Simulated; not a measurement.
Crystal: FeAgO2.

```
Ag Fe O
1.0
     1.51955    0.87731    6.19667
    -1.51955    0.87731    6.19667
     0.00000   -1.75463    6.19667
Ag Fe O
1 1 2
Cartesian
  0.0000 0.0000 0.0000
  0.0000 0.0000 9.2950
  0.0000 0.0000 16.5228
  0.0000 0.0000 2.0672
```

* Program: an electronic-structure code
* Task: relaxation of cell and atoms
* Functional: PBEsol
* Dispersion: D3(BJ)
* Potentials or basis: built-in PAW
* Cutoff: 420 eV (not typed: the program's choice for these potentials)
* k mesh: 10 × 10 × 10
* Occupations: fermi-dirac, width 0.05 eV
* Spin: collinear spin, ferromagnetic start
* Starting moments: [0.0, 3.0, 0.0, 0.0] μB

At the start: volume 12.39 Å³/atom.

Task: How do energy, volume and symmetry change on relaxing?

Result: It ends after 10 steps and the volume is 10.58 Å³/atom (-14.6 %); space group R-3m (No. 166, to 0.05 Å); moment 1.04 μB per cell.

The path:
| step | energy change (eV) | largest force (eV/Å) | volume (Å³) |
| --- | --- | --- | --- |
| 1 | 0.0000 | 0.0417 | 49.57 |
| 2 | -0.0710 | 0.4027 | 47.69 |
| 3 | -0.6113 | 0.6254 | 42.36 |
| 4 | -0.6521 | 0.1790 | 42.29 |
| 5 | -0.6546 | 0.0141 | 42.37 |
| 6 | -0.6544 | 0.0002 | 42.45 |
| 7 | -0.6546 | 0.0008 | 42.42 |
| 8 | -0.6427 | 0.0032 | 42.42 |
| 9 | -0.6434 | 0.0001 | 42.31 |
| 10 | -0.6430 | 0.0002 | 42.31 |

Final structure:
```
Ag Fe O
1.0
     1.39646    0.80625    6.26290
    -1.39646    0.80625    6.26290
     0.00000   -1.61250    6.26290
Ag Fe O
1 1 2
Cartesian
  0.0000 0.0000 0.0000
  0.0000 0.0000 9.3943
  0.0000 0.0000 16.6547
  0.0000 0.0000 2.1340
```

Caveat: the plane-wave basis is chosen anew once the cell has moved, so the energies of steps on either side of that aren't comparable; the pressure holds a Pulay correction of +0.7 GPa for the finite cutoff; the volume moved by -15 % from the deposited cell, more than functionals usually miss; a cell with one magnetic atom can't hold antiferromagnetic order, which such compounds often take; the PAW data sets come from PBE, with cores solved anew for the run's functional, which leaves a small shift of forces and pressure.

Run time: the PBEsol+D3(BJ) cell relaxation behind this (4 atoms in its input) needed 35 s on 2 threads of AMD EPYC 9R45 (Zen 5), with a peak memory of 0.57 GiB. The command was `dft run input.yaml --threads 2 --pin off --max-ram 5632MiB --backend cpu --events-out ev --progress --plain --runs-dir out`. The host was shared with other jobs. The program was a development build.
